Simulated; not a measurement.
AlCuCl₄: gradients before and after relaxing the atoms

Start: a computed structure from the Materials Project (it need not be an observed phase), taken as it stands.

Space group P-42c (No. 112); a = 5.4351, c = 9.9769 Å.

```csv
site,Wyckoff,site symmetry,x,y,z
Al,2d,222.,0.0000,0.5000,0.2500
Cu,2e,-4..,0.0000,0.0000,0.0000
Cl,8n,1,0.2717,0.2329,0.8725
```

One atom of each set is listed.

The numbers come from a DFT calculation (PBE, plane waves and PAW, scalar-relativistic, 420 eV cutoff, Γ-centred 5×5×3 k-points, Fermi–Dirac smearing 0.02 eV).

The largest force at the start is 0.17 eV/Å. Relaxing the ions at fixed cell moves them by 0.016 Å at most (atom 6, Cl) and 0.013 Å rms.

```
site  moved (Å)                          first shell before                           first shell after  V_zz before (10²¹ V/m²)  η before
  Al      0.000                              4 Cl at 2.15 Å                              4 Cl at 2.16 Å                    -0.11      0.54
  Cu      0.000                              4 Cl at 2.32 Å                              4 Cl at 2.33 Å                    -0.40      0.00
  Cl      0.016  1 Al at 2.15 Å, 1 Cu at 2.32 Å, angle 111°  1 Al at 2.16 Å, 1 Cu at 2.33 Å, angle 110°                    12.00      0.83
```

**Question.** How do the gradients change?

**Answer.** 

| site | V_zz after | η after | change of V_zz |
| --- | --- | --- | --- |
| Al | 0.15 | 0.21 | – |
| Cu | -0.37 | 0.00 | +0.03 |
| Cl | 12.14 | 0.84 | +0.14 |

The largest change of V_zz along a kept axis is on Cl, from 12.00 to 12.14. In per cent, |V_zz| changes by +1 on Cl (all sites that start above 0.5). On Al the largest principal value lies along another axis in the second run, so the two V_zz can't be compared directly.

Time and hardware: of two timed runs behind this (inputs of 12 atoms), the shorter needed 34 s of wall time and the longer 62 s, on one thread of Arm Neoverse V1. Launch command: `dft run input.yaml --threads 1 --pin off --max-ram 2560MiB --backend cpu --events-out ev --progress --plain --runs-dir out`. The hosts were shared with other jobs. The program was a development build.
